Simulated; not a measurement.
Structures of AuCl: which is lowest?

Plane-wave DFT with scalar-relativistic PAW potentials, cutoff 420 eV, Γ-centred meshes chosen by cell and gap, Gaussian smearing with energies taken to zero width. Every cell was relaxed (cell and atoms) in a run of its own, within the symmetry of its start. Functional: PBE.

Relaxed structures (starts from databases or built by putting these elements on another compound's sites):
A. Pm-3m, 2 atoms in the computed cell, a = 3.422 Å; sites (symmetry × multiplicity) Au m-3m × 1, Cl m-3m × 1; start: built
B. F-43m, 2 atoms in the computed cell, a = 6.019 Å; sites (symmetry × multiplicity) Au -43m × 4, Cl -43m × 4; start: built

Question: Rank them by energy. Could pressure change the order?

Answer:
```csv
structure,group,E − E(lowest) (meV/atom),V (Å³/atom),gap on mesh (eV)
B,F-43m,0.0,27.26,0.00
A,Pm-3m,200,20.03,0.00
```

B is lowest, 200 meV/atom under A. A is denser by 7.23 Å³/atom, so pressure favours it: ΔE/ΔV, with ΔE in eV and 1 eV/Å³ = 160.2 GPa, gives about 4.4 GPa for equal enthalpy if both cells were rigid, a rough figure since the two compress differently. Other structures may lie lower than all of these, and vibrations aren't counted.

Spin-orbit coupling is left out, which matters for the bands of heavy elements.

Of two timed runs behind this (PBE cell relaxation; inputs of 2 atoms), the shorter needed 27 s of wall time and the longer 56 s, on one thread of AMD EPYC 7R43 (Zen 3), where recorded. Launch command of the longer: `dft run input.yaml --threads 1 --pin off --max-ram 1331MiB --backend cpu --events-out ev --progress --plain --runs-dir out`. Some hosts were shared, so the times are rough. The program was a development build.
